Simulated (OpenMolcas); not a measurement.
# C2H2Cl2 (SMILES Cl/C=C\Cl) at SVWN/cc-pVTZ (RICD fitting)

Wanted: a single-point energy of C2H2Cl2. 

The results are computed with OpenMolcas 26.06.

4 further runs of the same task are left out: 4 set aside as unsound or not needed.

### 1 The structure to begin with

C2H2Cl2 has 6 atoms, charge 0, and is taken as a singlet. SMILES: `Cl/C=C\Cl`. The coordinates come from a PBE0-D4/def2-TZVP relaxation.

Bond lengths: Cl1–C2 1.705 Å, C2–C3 1.324 Å, C3–Cl4 1.705 Å, C2–H5 1.082 Å, C3–H6 1.082 Å. Angles: Cl1–C2–C3 124.9°, C2–C3–Cl4 124.9°, Cl1–C2–H5 114.8°, C3–C2–H5 120.4°, C2–C3–H6 120.4°, Cl4–C3–H6 114.8°.

### 2 The energy at SVWN/cc-pVTZ (RICD fitting)

The input, job.inp:

```
* C2H2Cl2 Kohn-Sham DFT

&GATEWAY
 BasLib=$CurrDir
 Coord
 6
 bohr
 Cl     1.35185338    -3.54251839    -0.84689966
 C      1.21275064    -0.42220261    -0.05465088
 C     -0.89875374     0.89886713     0.19042770
 Cl    -3.86774025    -0.27686377    -0.24107236
 H      3.02894752     0.46508050     0.25239182
 H     -0.82705754     2.87763715     0.69980338
 Basis=cc-pVTZ
 Group=NoSym
 RICD

&SEWARD

&SCF
 KSDFT=SVWN
 Thresholds=1e-11 1e-08 1e-08 1e-07
 PrOrbitals=1 1
```

The basis set cc-pVTZ is read from a file made from the Basis Set Exchange's data (not shown).

The run is started by

```console
export MOLCAS_MEM=1860
pymolcas job.inp > job.log
```

What values should one expect? Wanted: total energy; dipole moment; HOMO energy; LUMO energy; HOMO–LUMO gap.

Computed results:

Level: SVWN/cc-pVTZ (RICD fitting).

```
     quantity          value
 total energy  -995.14429 Eh
dipole moment         1.74 D
  HOMO energy       -6.85 eV
  LUMO energy       -2.13 eV
HOMO–LUMO gap        4.72 eV
```

Mulliken charges run from -0.13 on C2 to +0.16 on H5. Experiment gives 1.90 D for the dipole moment (NIST CCCBDB), so the computed value is 0.16 D (8 %) too low.

**Sources of the measured values.**

From NIST CCCBDB, for the gas: dipole moment 1.9 D.

Run time: the OpenMolcas run behind this (6 atoms in its input) took 12 s on one thread of Arm Neoverse V2. The host was shared with other jobs.
